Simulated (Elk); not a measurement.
Core holes on Ga in TiGa

```yaml
crystal:
  lattice:
    - [-2.79596, 2.79596, 3.95289]
    - [2.79596, -2.79596, 3.95289]
    - [2.79596, 2.79596, -3.95289]
  atoms:
    - { symbol: Ti, position: [0.50000, 0.00000, 0.00000] }
    - { symbol: Ti, position: [0.00000, 0.50000, 0.00000] }
    - { symbol: Ti, position: [0.00000, 0.00000, 0.50000] }
    - { symbol: Ti, position: [0.50000, 0.50000, 0.50000] }
    - { symbol: Ga, position: [0.00000, 0.00000, 0.00000] }
    - { symbol: Ga, position: [0.50000, 0.50000, 0.00000] }
    - { symbol: Ga, position: [0.50000, 0.00000, 0.50000] }
    - { symbol: Ga, position: [0.00000, 0.50000, 0.50000] }
```

The cell is Materials Project entry mp-2767, used as a structure alone.

All numbers are LDA results (scalar-relativistic) from Elk 11.2.3 (with local patches), with a Γ-centred 7×7×7 k mesh, Fermi–Dirac smearing of 0.082 eV, R·Kmax = 7, lmax = 8, sphere radii Ti 2.50, Ga 2.50 bohr, no spin polarisation. Methods: all-electron APW+lo with Dirac cores.

Elk's basis wasn't converged run by run.

Part or all of an electron is taken from a core state of atom 5 (Ga) and put into the lowest empty bands, so the cell stays neutral. The hole repeats at 5.6 Å and is shared by both spins, which makes its energy higher than that of a spin-polarised hole, most of all for deep s shells.


| hole | ground-state level below the Fermi level (eV) | ΔE per electron (eV) | level below the new Fermi level (eV) | valence charge drawn into the sphere (e) |
| --- | --- | --- | --- | --- |
| 0.50 in 1s | 10202.87 | 10294.47 | 10386.02 | 0.400 |
| 0.75 in 1s | 10202.87 | 10340.11 | 10476.82 | ? |
| 1.00 in 1s | 10202.87 | 10385.52 | 10566.72 | ? |

**Question.** What belongs in the row "0.75 in 1s", column "valence charge drawn into the sphere (e)"?

**Answer.** 0.610.

**Question.** Fill in "valence charge drawn into the sphere (e)" for the row "1.00 in 1s".

**Answer.** 0.827.

**Question.** Which two entries should agree by Slater's transition-state argument, and do they?

**Answer.** The level at half a hole and the energy of the whole hole: 10386.02 against 10385.52 eV, a difference of 0.50 eV. The whole hole costs 182.6 eV more than the depth of the ground-state level.

Run times: 4 timed runs behind this (inputs of 8 atoms) took 48 to 51 s of wall time each, on 2 threads of AMD EPYC 7R43 (Zen 3). Launch command: `OMP_NUM_THREADS=2 elk`. The hosts were shared with other jobs.
